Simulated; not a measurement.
## ZrO2: random displacements

Theory: DFT PBE, scalar-relativistic, plane waves, PAW. The runs took a 420 eV cutoff, a Γ-centred 6×6×6 mesh and Gaussian smearing (0.05 eV). No spin polarisation. Energies are free energies at this smearing, counted from the undisturbed cell; pressure is positive in compression.

Reference structure (as given, not relaxed at this level; this form isn't the usual structure):

```
Zr O
1.0
     3.59610    0.00000    0.00000
     0.00000    3.59610    0.00000
     0.00000    0.00000    5.17700
Zr O
2 4
Direct
  0.00000 0.00000 0.00000
  0.50000 0.50000 0.50000
  0.00000 0.50000 0.20300
  0.00000 0.50000 0.70300
  0.50000 0.00000 0.29700
  0.50000 0.00000 0.79700
```

After a displacement of all atoms with no net shift, the run gives ΔE = 16.6 meV/atom; stress (xx, yy, zz, yz, xz, xy; compression positive) (8.74, 3.23, 6.64, 0.32, 0.57, 0.12) GPa; gap on the mesh 3.82 eV.

```tsv
atom	Fx (eV/Å)	Fy	Fz
Zr1	-0.240	0.258	1.465
Zr2	-0.428	0.429	-1.222
O3	0.094	0.005	-0.449
O4	0.812	0.243	0.332
O5	-0.148	-0.718	0.036
O6	-0.090	-0.216	-0.162
```

(1) Which displacements (Å, in the unstrained cell) and strain were applied?

## Answers

(1)
```
atom ux uy uz
 Zr1   0.02  -0.03  -0.04
 Zr2   0.01  -0.03   0.03
  O3  -0.01   0.00   0.01
  O4  -0.04  -0.01  -0.01
  O5   0.02   0.03   0.01
  O6   0.00   0.03   0.01
```
The cell is not strained.

Cost: 1 run of about 0.26 core-minutes, on Intel Xeon Platinum 8259CL (Skylake/Cascade Lake) (shared hosts).